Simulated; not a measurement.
NaLaS2 (R-3m) from a database of computed structures, relaxed with r2SCAN. The symmetry is R-3m (No. 166, trigonal); conventional cell a = 4.225 Å, c = 19.847 Å, 25.56 Å³ an atom. Around Na lie 6 S at 3.00 Å; around La lie 6 S at 2.90 Å; around S lie 3 La at 2.90 Å and 3 Na at 3.00 Å.

The questions ask for values computed with a plane-wave code on this geometry. Calculated for a static, non-magnetic cell.

Given (8×8×8 mesh): PBE gives an indirect gap of 2.57 eV, from Γ–S₀ (0.20 of the way from Γ) to F; the least direct gap is 2.96 eV at F.

**Question.** How does the gap change from PBE to PBE+SOC (8×8×8)?

**Answer.** PBE+SOC gives an indirect gap of 2.56 eV, from Γ–S₀ (0.24 of the way from Γ) to F; the least direct gap is 2.92 eV at F. The gap differs by -0.01 eV from PBE's.

**Question.** How does the gap change from PBE to r2SCAN (8×8×8)?

**Answer.** The r2SCAN gap is indirect, 2.92 eV (Γ–S₀ (0.24 of the way from Γ) to F), below the direct gap of 3.34 eV at F. The gap differs by +0.35 eV from PBE's.

**Question.** What do these levels agree on?

**Answer.** For gaps to 0.1 eV, spin-orbit coupling (up to 0.04 eV here) can be left out. All these functionals give a gap of the same kind, indirect.

Only the levels marked +SOC include spin-orbit coupling.

Where an edge lies off the special points, it is a point of the mesh or the k point where a search put PBE's edge or least direct gap, reused for the other functionals, whose own edges may lie a little apart; PBE's own value is read along its path and can be a few hundredths of an eV high.

Timing: 5 timed runs behind this (inputs of 4 atoms) needed 6 to 38 s of wall time each (median 12 s), on 2 threads of Intel Xeon Platinum 8488C (Sapphire Rapids). Of these: PBE band structure, 6 s; PBE relaxation, 11 s; r2SCAN single point, 12 s; r2SCAN relaxation, 23 s. This isn't a like-for-like benchmark. The hosts were shared, so the times are rough. The program was a development build.
